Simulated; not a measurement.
**Trial inputs on HfRu**

The reference input for the program (plane-wave DFT with PAW):

```yaml
crystal:
  lattice:
    - [3.225, 0.0, 0.0]
    - [0.0, 3.225, 0.0]
    - [0.0, 0.0, 3.225]
  atoms:
    - { symbol: Hf, position: [0.0, 0.0, 0.0] }
    - { symbol: Ru, position: [0.5, 0.5, 0.5] }
basis:
  ecutwfc: 420
kpoints:
  mp_grid: { grid: [4, 4, 4] }
hamiltonian:
  xc: pbe
scf:
  occupations: { method: gaussian, width: 0.1 }
output:
  forces: true
  stress: true
  eigenvalues: true
```

Command:

```bash
dft run input.yaml --threads 1 --pin off --max-ram 1331MiB --backend cpu --events-out ev --progress --plain --runs-dir out
```

The run converges in 7 SCF iterations on 10 irreducible k-points: pressure 5.03 GPa, no gap.

Settings here are deliberately varied, not converged. Each trial's input is given as a difference from the reference's; energies are extrapolated to zero smearing where there is one, and pressure is positive in compression.

Trial 1:

```diff
+magnetization:
+  spin_polarized: true
```

How does this run end?

The run converges in 14 SCF iterations on 10 irreducible k-points: energy 0.73 meV per atom below the reference, pressure 5.04 GPa, no gap, cell moment 0.08 μB. It warns that no starting moments were given.

Trial 2 (origin moved):

```diff
 crystal:
   atoms:
-    - { symbol: Hf, position: [0.0, 0.0, 0.0] }
-    - { symbol: Ru, position: [0.5, 0.5, 0.5] }
+    - { symbol: Hf, position: [0.237, 0.062, 0.705] }
+    - { symbol: Ru, position: [0.737, 0.562, 1.205] }
 basis:
-  ecutwfc: 420
+  ecutwfc: "21 Ry"
 kpoints:
-  mp_grid: { grid: [4, 4, 4] }
+  mp_grid: { kspacing: 0.46 }
 scf:
+  mixing:
+    algorithm: msr1
+    ndim: 20
+    preconditioner: ldos
+    globalisation: backtrack
+  initial_density: { chi_scale: 0, normalization: atom }
+  max_iter: 80
+  convergence: { dr2_threshold: "1e-7 eV" }
```

What does the program give?

The program refuses the input:

```text
Error: inconsistent input (scf.mixing.globalisation, scf.mixing.algorithm): a globalisation arm cannot compose with algorithm: msr1 — msr1 already controls and certifies its own steps through its trust region, and a second step-length controller rescaling those steps invalidates its predictive record …
```

Next try, with these keys changed back:

```diff
 scf:
-  mixing:
-    algorithm: msr1
-    ndim: 20
-    preconditioner: ldos
-    globalisation: backtrack
-  initial_density: { chi_scale: 0, normalization: atom }
```

The run converges in 6 SCF iterations on 10 irreducible k-points: energy 174 meV per atom above the reference, pressure 4.66 GPa, no gap. It warns that the cutoff lies under the recommended one, 420 eV for these potentials; that the SCF threshold is loose for the stress.

Trial 3:

```diff
 crystal:
+  symmetry: { detect: false }
-basis:
-  ecutwfc: 420
+basis: {}
 kpoints:
-  mp_grid: { grid: [4, 4, 4] }
+  mp_grid: { grid: [2, 2, 2] }
 scf:
+  max_iter: 30
+  convergence: { dr2_threshold: "1e-11 eV" }
 output:
+  dos: { method: smearing }
```

How does this run end?

The run converges in 12 SCF iterations on 8 irreducible k-points: energy 733 meV per atom above the reference, pressure 1.68 GPa, no gap.

Trial 4:

```diff
+accuracy: high
```

What does the program give?

The run converges in 9 SCF iterations on 10 irreducible k-points: the reference's energy to 0.01 meV per atom, pressure 5.03 GPa, no gap.

Trial 5:

```diff
 scf:
-  occupations: { method: gaussian, width: 0.1 }
+  occupations: { method: gaussian, width: 0.0078 }
```

How does this run end?

The run converges in 7 SCF iterations on 10 irreducible k-points: energy 0.80 meV per atom above the reference, pressure 5.01 GPa, no gap.

Trial 6 (one atom moved):

```diff
 crystal:
   atoms:
-    - { symbol: Ru, position: [0.5, 0.5, 0.5] }
+    - { symbol: Ru, position: [0.5620155039, 0.5, 0.5] }
 kpoints:
-  mp_grid: { grid: [4, 4, 4] }
+  mp_grid: { kspacing: 1.4 }
 hamiltonian:
+  dispersion: d3bj
 scf:
-  occupations: { method: gaussian, width: 0.1 }
+  occupations: { method: gaussian }
 output:
+  dos: {}
```

How does this run end?

The run converges in 9 SCF iterations on 6 irreducible k-points: pressure -1.80 GPa, largest force 2.118 eV/Å, no gap.

Trial 7:

```diff
 kpoints:
-  mp_grid: { grid: [4, 4, 4] }
+  mp_grid: { grid: [3, 2, 1] }
 hamiltonian:
+  dispersion: d3bj
 scf:
+  max_iter: 100
```

What does the program give?

The run converges in 8 SCF iterations on 4 irreducible k-points: pressure 0.52 GPa, no gap. It warns that the mesh lowers the symmetry.

Trial 8:

```diff
 scf:
-  occupations: { method: gaussian, width: 0.1 }
+  occupations: { method: methfessel_paxton, width: 0.018 }
+  max_iter: 80
+  convergence: { dr2_threshold: "1e-6 eV" }
```

How does this run end?

The run converges in 6 SCF iterations on 10 irreducible k-points: energy 0.84 meV per atom above the reference, pressure 5.01 GPa, no gap. It warns that the SCF threshold is loose for the forces; that the SCF threshold is loose for the stress.

Wall time of the runs with 2 atoms in the input, where recorded: PBE single point (7 runs), 3.9 to 9 s each; PBE+D3(BJ) single point (2 runs), 4.2 to 5 s each. They ran on one thread (processor not recorded). Each time covers all that its run computed. The program was a development build.
